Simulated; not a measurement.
# LaSe (Fm-3m) in the unnamed code: band structure with HSE06

Aim: the band structure of LaSe with HSE06.

All numbers are computed with the unnamed code; they aren't measurements. Logs are shortened: lines on timing, memory, paths and dates and some standing lists are left out, and cuts for length are marked.

## 1. The structure

Symmetry: Fm-3m, No. 225, cubic system. The conventional cell has a = 6.060 Å, b = 6.060 Å, c = 6.060 Å, α = 90.00°, β = 90.00°, γ = 90.00°. La (site symmetry m-3m) has 6 Se at 3.03 Å as nearest neighbours. Around Se (site symmetry m-3m) lie 6 La at 3.03 Å.

## 2. Band structure, HSE06

input.yaml

```yaml
crystal:
  lattice:
    - [0.0, 3.03, 3.03]
    - [3.03, 0.0, 3.03]
    - [3.03, 3.03, 0.0]
  atoms:
    - { symbol: La, position: [0.0, 0.0, 0.0] }
    - { symbol: Se, position: [0.5, 0.5, 0.5] }
hamiltonian:
  xc: hse06
  pseudopotentials: { kind: paw }
kpoints:
  mp_grid: { grid: [4, 4, 4] }
  band_path:
    path:
      - [[0.0, 0.0, 0.0], [0.5, 0.0, 0.5], [0.5, 0.25, 0.75], [0.375, 0.375, 0.75], [0.0, 0.0, 0.0], [0.5, 0.5, 0.5], [0.625, 0.25, 0.625], [0.5, 0.25, 0.75], [0.5, 0.5, 0.5], [0.375, 0.375, 0.75]]
      - [[0.625, 0.25, 0.625], [0.5, 0.0, 0.5]]
    npoints: 4
scf:
  occupations: { method: fermi_dirac, width: 0.05 }
  n_extra_bands: 6
output:
  forces: true
  stress: true
  eigenvalues: true
  fatbands: false
```

Potentials or basis: unnamed-code PAW.

Launch:

```console
$ dft run input.yaml --threads 2 --pin off --max-ram 5632MiB --backend cpu --events-out ev --progress --plain --runs-dir out
```

The log of the run:

```text
Warning: output.stress: scf.convergence.dr2_threshold = 1e-7 eV (the SCF's general default) is looser than the 2e-10 eV advised for a printed stress (1e-10 eV for each atom of the cell: 2). What an SCF threshold leaves in a stress goes as its square root, and in the free energy as the threshold itself, and one threshold admits the most on a small cell: of the crystals measured, under no hybrid functional and no lock of the moments, on runs that ended without the residual-converged pass, on stresses that held no estimate of that error, the worst erred by over 100 MPa in a component at 1e-7 eV an atom and by under 5 at 1e-10. Set scf.convergence.dr2_threshold to 2e-10 eV or tighter. The threshold is an SCF's pass mark: one that does not reach it within its budget of iterations ends unconverged, or closes short of it on a stop that the run arms, and scf.convergence.dr2_threshold's page says what that costs each kind of run
Warning: output.stress: scf.exx.energy_threshold = 1e-6 eV is looser than the 2e-8 eV advised for a stress under a hybrid functional (1e-8 eV for each atom of the cell: 2). Every SCF of the exchange loop can meet its threshold on dr2 while the loop round them stops early: no threshold on dr2 bounds what that leaves in the stress. Set scf.exx.energy_threshold to 2e-8 eV or tighter. The threshold is the loop's pass mark: a loop that does not reach it within its budget of cycles ends unconverged, and scf.exx.energy_threshold's page has the law
Warning: RAYON_NUM_THREADS=2 ignored (pool sized by the plan → 2); use --threads N
scf.n_extra_bands = 6 over 14 filled bands (N_el = 27.0): the run solves 20 bands
Engine: dft, x86_64-unknown-linux-gnu
Pseudopotentials: kind: paw
Pseudopotential: La, paw, valence charge 11, recommended cutoff 420 eV (normal), La.paw
Pseudopotential: Se, paw, valence charge 16, recommended cutoff 420 eV (normal), Se.paw
Functional definition: HSE06
  parameter a = 0.25
  parameter omega = 0.11/bohr
  exchange = pbe_x - a*pbe_x_sr(omega) + a*exact_x_sr(omega)
  correlation = pbe_c
Crystal: 2 atoms, lattice volume = 55.636 Å³
Basis set: ecut = 420 eV, 1067 PW (Γ), exchange–correlation on 60×60×60 points (8 copies of the dense FFT grid, shifted against one another)
Bands: 20, of which v1, the nominal top of the filled ones, is band 14 counted from 1 (13 counted from 0)
Symmetry: 48 space group operations
Space group: Fm-3m (ITA 225), of the structure as read, at distance tolerance 3.8e-5 Å
k-points: 8 of 64
Non-local potential: La, projectors of the file, l = 0: 3, l = 1: 2, l = 2: 2, l = 3: 3
Non-local potential: Se, projectors of the file, l = 0: 2, l = 1: 2, l = 2: 3, l = 3: 1
PAW form: soft (Blöchl's): semilocal exchange-correlation on the pseudo side does not see the compensation charge
PAW frozen core: La, regenerated for the run's functional, and the local potential with it (the file was generated under x = pbe(κ = 0.804, μ = 0.2195149727645171), c = pbe(β = 0.06672455060314922))
PAW frozen core: Se, regenerated for the run's functional, and the local potential with it (the file was generated under x = pbe(κ = 0.804, μ = 0.2195149727645171), c = pbe(β = 0.06672455060314922))
PAW one-centre angular grid: La, 590 points (default); XC on 64 Gauss nodes
PAW one-centre angular grid: Se, 590 points (default); XC on 64 Gauss nodes
Initial density: superposition of atomic densities (neutral atoms: chi_scale 0, normalization atom), corrected by the library's trained network
Initial wavefunctions: pseudopotential atomic-orbital guess
Functional: x = pbe(κ = 0.804, μ = 0.2195149727645171), c = pbe(β = 0.06672455060314922), warm-up for x = pbe(κ = 0.804, μ = 0.2195149727645171) + 0.25 (exact − pbe) at short range (hse, ω = 0.20786987370883472 Å⁻¹), c = pbe(β = 0.06672455060314922); HSE06 as pw.x's `hse` composes it (authors' and Libxc's form: `xc: wpbeh`)
SCF iter   1: F=—  HF=-11723.160865 eV  |F-HF|=—  |Δ(HF+E_count)|=         —  Δρ=1.96e-3  dr2=2.53e-3  ethr=1.77e-3  ⟨swp⟩=5.0  Hψ=659  notcnv=0
preconditioner: auto → none  [insulator: Δε(μ)=0.452 eV  Ē_g=11.770 eV  σ=0.050 eV  W_gap=0.96  n_scr=14 (ndim 8)  ℏωp=19.3 eV  f_vac=0.000  D(μ)=0.61/eV (n_scr^D=0)]
iter 2 solved again at ethr=5.81e-7 eV; its pass at ethr=9.38e-6 eV (dr2=1.57e-4 eV) is discarded
SCF iter   2: F=—  HF=-11723.160533 eV  |F-HF|=—  |Δ(HF+E_count)|=   3.32e-4  Δρ=5.35e-4  dr2=1.63e-4  ethr=5.81e-7  ⟨swp⟩=3.6  Hψ=826  notcnv=0
SCF iter   3: F=—  HF=-11723.160552 eV  |F-HF|=—  |Δ(HF+E_count)|=   1.89e-5  Δρ=2.54e-4  dr2=2.52e-5  ethr=5.81e-7  ⟨swp⟩=4.8  Hψ=347  notcnv=0
SCF iter   4: F=—  HF=-11723.160568 eV  |F-HF|=—  |Δ(HF+E_count)|=   1.66e-5  Δρ=1.16e-4  dr2=4.99e-6  ethr=9.33e-8  ⟨swp⟩=4.1  Hψ=326  notcnv=0
SCF iter   5: F=—  HF=-11723.160574 eV  |F-HF|=—  |Δ(HF+E_count)|=   5.34e-6  Δρ=2.35e-5  dr2=3.21e-7  ethr=1.85e-8  ⟨swp⟩=3.8  Hψ=318  notcnv=0
SCF iter   6: F=-11723.160574 eV  HF=-11723.160574 eV  |F-HF|=3.31e-8  |Δ(HF+E_count)|=   2.30e-7  Δρ=7.15e-6  dr2=3.42e-8  ethr=1.19e-9  ⟨swp⟩=4.5  Hψ=427  notcnv=0
SCF 1 converged in 6 iterations: F = -11723.160574 eV  dr2 = 3.42e-8
Initial density: handed on by an earlier stage of this run
Initial wavefunctions: those handed on with the density
Functional: x = pbe(κ = 0.804, μ = 0.2195149727645171) + 0.25 (exact − pbe) at short range (hse, ω = 0.20786987370883472 Å⁻¹), c = pbe(β = 0.06672455060314922); HSE06 as pw.x's `hse` composes it (authors' and Libxc's form: `xc: wpbeh`)
Exchange kernel: α = 0.2500, screened, ω = 0.2079 Å⁻¹, Wigner–Seitz truncation, v(0) = 1034.9802 eV·Å³, q-mesh 4×4×4, nearest image of the exchange supercell L = 17.14 Å, pair-density grid 15×15×15, without the augmentation charges, whose exchange is taken in its separable form by FFT convolution over the k-point mesh (sized by the pseudopotential files, 24×24×24 at the most), smooth part of the exact exchange by density-matrix convolution
Frozen-core exchange: fock
iter 1 solved again at ethr=7.08e-5 eV; its pass at ethr=1.00e-1 eV (dr2=1.91e-2 eV) is discarded
SCF iter   1: F=—  HF=-11729.421474 eV  |F-HF|=—  |Δ(HF+E_count)|=         —  Δρ=7.78e-3  dr2=6.90e-2  ethr=7.08e-5  ⟨swp⟩=7.2  Hψ=998  notcnv=0
eigensolver tolerance schedule calibrated: the retry pair's looser diagonalisation under-reported the residual by θ = 0.70 (0.22/decade); ethr = c·dr2/N_el runs at the constant in force after the calibration composes with the one it found (an armed cap, an earlier calibration), c = 2.1e-2
preconditioner: auto → none  [insulator: Δε(μ)=0.547 eV  Ē_g=14.673 eV  σ=0.050 eV  W_gap=0.96  n_scr=14 (ndim 8)  ℏωp=19.2 eV  f_vac=0.000  D(μ)=0.60/eV (n_scr^D=0)]
SCF iter   2: F=—  HF=-11729.388304 eV  |F-HF|=—  |Δ(HF+E_count)|=   3.32e-2  Δρ=2.90e-3  dr2=4.65e-3  ethr=4.77e-5  ⟨swp⟩=5.2  Hψ=597  notcnv=0
SCF iter   3: F=—  HF=-11729.402617 eV  |F-HF|=—  |Δ(HF+E_count)|=   1.43e-2  Δρ=1.48e-3  dr2=8.30e-4  ethr=3.02e-6  ⟨swp⟩=5.2  Hψ=563  notcnv=0
SCF iter   4: F=—  HF=-11729.402270 eV  |F-HF|=—  |Δ(HF+E_count)|=   3.47e-4  Δρ=6.35e-4  dr2=9.36e-5  ethr=6.21e-7  ⟨swp⟩=4.6  Hψ=505  notcnv=0
SCF iter   5: F=—  HF=-11729.402272 eV  |F-HF|=—  |Δ(HF+E_count)|=   2.28e-6  Δρ=1.10e-4  dr2=4.92e-5  ethr=6.11e-8  ⟨swp⟩=4.1  Hψ=451  notcnv=0  defer=1
SCF iter   6: F=—  HF=-11729.402824 eV  |F-HF|=—  |Δ(HF+E_count)|=   5.53e-4  Δρ=2.33e-4  dr2=6.00e-5  ethr=2.90e-9  ⟨swp⟩=7.2  Hψ=739  notcnv=0  defer=1
SCF iter   7: F=-11729.402801 eV  HF=-11729.402801 eV  |F-HF|=9.42e-8  |Δ(HF+E_count)|=   2.29e-5  Δρ=1.26e-5  dr2=5.67e-7  ethr=2.90e-9  ⟨swp⟩=5.8  Hψ=609  notcnv=0
SCF 2 stopped early in 7 iterations: F = -11729.402801 eV  dr2 = 5.67e-7
hybrid outer 1: dexx = +1.789e-2 eV, tail = 7.93e-5 eV
Exchange kernel: α = 0.2500, screened, ω = 0.2079 Å⁻¹, Wigner–Seitz truncation, v(0) = 1034.9802 eV·Å³, q-mesh 4×4×4, nearest image of the exchange supercell L = 17.14 Å, pair-density grid 15×15×15, without the augmentation charges, whose exchange is taken in its separable form by FFT convolution over the k-point mesh (sized by the pseudopotential files, 24×24×24 at the most), smooth part of the exact exchange by density-matrix convolution
Frozen-core exchange: fock
SCF iter   1: F=—  HF=-11729.402272 eV  |F-HF|=—  |Δ(HF+E_count)|=         —  Δρ=3.12e-5  dr2=2.79e-7  ethr=1.47e-6  ⟨swp⟩=6.9  Hψ=466  notcnv=0
preconditioner: auto → none  [insulator: Δε(μ)=0.540 eV  Ē_g=14.314 eV  σ=0.050 eV  W_gap=0.96  n_scr=14 (ndim 8)  ℏωp=19.2 eV  f_vac=0.000  D(μ)=0.60/eV (n_scr^D=0)]
SCF iter   2: F=—  HF=-11729.402273 eV  |F-HF|=—  |Δ(HF+E_count)|=   9.49e-7  Δρ=1.56e-5  dr2=7.21e-8  ethr=7.26e-10  ⟨swp⟩=6.8  Hψ=641  notcnv=0  defer=5
SCF iter   3: F=—  HF=-11729.402273 eV  |F-HF|=—  |Δ(HF+E_count)|=   6.57e-9  Δρ=7.90e-6  dr2=1.30e-8  ethr=1.88e-10  ⟨swp⟩=3.5  Hψ=327  notcnv=0
SCF iter   4: F=-11729.402273 eV  HF=-11729.402273 eV  |F-HF|=1.96e-10  |Δ(HF+E_count)|=   5.24e-9  Δρ=4.43e-7  dr2=3.92e-9  ethr=3.43e-11  ⟨swp⟩=4.1  Hψ=343  notcnv=0
SCF 3 converged in 4 iterations: F = -11729.402273 eV  dr2 = 3.92e-9
  Residual-converged pass: ⟨swp⟩=3.0  Hψ=378  notcnv=0  max |occ|·‖R‖ = 2.3e-6 eV (tolerance 2.4e-6 eV)  dr2=4.11e-9  dr2_onsite=3.29e-11  max |Δocc| = 1.4e-13
hybrid outer 2: dexx = +6.657e-7 eV, tail = 2.01e-8 eV, Δε = 3.81e-3 eV (about 1.07e-4 eV left of the loop's levels)
NSCF: frozen V_eff on 42 k-points
hybrid SCF converged: 2 outer / 11 inner (+6 warm-up), last move |dexx| = 6.66e-7 eV, tail = 2.01e-8 eV
Stability not checked: this state was not tested for a lower state beside it, because the functional holds exact exchange (a hybrid, or Hartree-Fock), whose exchange loop this test does not read (fock_operator; see scf.lower_state_search)
Free energy (F): -11729.402273 eV
Frozen-core exchange: fock
Harris-Foulkes:  -11729.402273 eV  (|F-HF|=1.96e-10)
Internal energy: -11729.395751 eV  (E = F + TS)
E sigma→0 (E₀):  -11729.399012 eV
Entropy (-TS):   -0.006522 eV (-3.261 meV/atom)
Fermi energy:    12.138998 eV
--- Per-component energies (eV) ---
  E_band       = -441.854968
  E_kinetic    = 311.881916
  E_local      = -2806.315768  (includes V_loc(G=0)·N_el)
  E_nonlocal   = -503.021498
  E_hartree    = 1355.031138
  E_xc         = -197.946959
  E_vxc        = -199.144306  (∫ρ·V_xc dr)
  E_exx        = -90.285353  (= α·E_x^exact, valence–valence)
  E_paw        = -7288.158582  (= ΣΔE_a)
  E_vpaw       = 225.254679  (= ΣTr[D̂ρ^β])
  E_aug_tail   = -0.000622  (compensation charges beyond the density's cutoff)
  E_ewald      = -2509.338985
  E_core_change = -1.241042  (= ΣΔE_core)
  E_smearing   = -0.006522  (= −TS)
  E_closure    = 0.000004  (closes the sum)
  Σ components = -11729.402273   (vs F -11729.402273, Δ=-1.82e-12)
--- Forces (eV/Å), atoms counted from 1 ---
  atom   1  La    -0.00000000     0.00000000    -0.00000000
  atom   2  Se    -0.00000000     0.00000000     0.00000000
  max |Σ_I F_I| component: 1.77e-29 eV/Å
--- Stress (GPa, compression-positive) ---
        0.630123      -0.000000      -0.000000
        0.000000       0.630123      -0.000000
        0.000000      -0.000000       0.630123
  P = ⅓ Tr σ = 0.6301 GPa (6.301 kbar)
--- Band table (eV; the first three rows and the last of 8) ---
  k-point 0: bands = ["-40.4220", "-40.4220", "-40.4153", "-40.4153", "-40.4153", "-23.9655", "-6.3882", "-6.3882", "-6.3882", "-3.5627", "8.7425", "8.7425", "8.7425", "12.5223", "12.5223", "12.5223", "13.5053", "13.5053", "13.7071", "14.9339"]
  k-point 1: bands = ["-40.4219", "-40.4219", "-40.4152", "-40.4152", "-40.4152", "-23.9365", "-7.0239", "-6.4050", "-6.4050", "-2.7344", "6.9499", "7.7132", "7.7132", "12.7585", "13.4648", "13.4648", "15.1347", "15.1347", "15.6347", "15.9372"]
  k-point 2: bands = ["-40.4219", "-40.4219", "-40.4152", "-40.4152", "-40.4152", "-23.9071", "-7.4879", "-6.4210", "-6.4210", "-2.0439", "5.7075", "7.0175", "7.0175", "14.1285", "15.2241", "15.2241", "15.2980", "15.4224", "15.4224", "15.7344"]
  k-point 7: bands = ["-40.4219", "-40.4219", "-40.4152", "-40.4152", "-40.4151", "-23.8880", "-6.8174", "-6.7964", "-6.7964", "-2.8387", "6.9761", "7.7788", "7.7788", "13.0703", "13.0703", "15.4289", "15.5936", "15.6050", "15.6050", "15.8931"]
```

Wall time 88 s (2 threads of Intel Xeon Platinum 8488C (Sapphire Rapids), shared host); peak memory 0.88 GiB.

What came out:

| Item | Value |
| --- | --- |
| Free energy | -11729.4023 eV |
| Pressure | 0.6 GPa |
| Band gap on the k mesh | none (metal or under the smearing width) |

Levels at the corners of the path, in eV from the Fermi level:
```tsv
point	band 11	band 12	band 13	band 14	band 15	band 16
Γ	-3.40	-3.40	-3.40	0.38	0.38	0.38
X	-4.41	-3.66	-3.66	-1.91	2.67	3.33
W	-5.16	-4.36	-4.36	0.93	0.93	3.29
K	-4.98	-4.43	-4.41	-0.31	2.68	2.98
Γ	-3.40	-3.40	-3.40	0.38	0.38	0.38
L	-6.43	-5.12	-5.12	1.99	3.09	3.09
U	-4.98	-4.43	-4.41	-0.31	2.68	2.98
W	-5.16	-4.36	-4.36	0.93	0.93	3.29
L	-6.43	-5.12	-5.12	1.99	3.09	3.09
K	-4.98	-4.43	-4.41	-0.31	2.68	2.98
U	-4.98	-4.43	-4.41	-0.31	2.68	2.98
X	-4.41	-3.66	-3.66	-1.91	2.67	3.33
```

Caveat: the k mesh is coarse (spacing up to 0.45 Å⁻¹), so the values aren't converged, least of all with exact exchange; the magnetic or orbital state may not be the lowest; spin-orbit coupling is left out, which moves the levels of the heavy elements; the PAW data sets come from PBE, with cores solved anew for the run's functional, which leaves a small shift of forces and pressure; the thresholds are loose for stress.
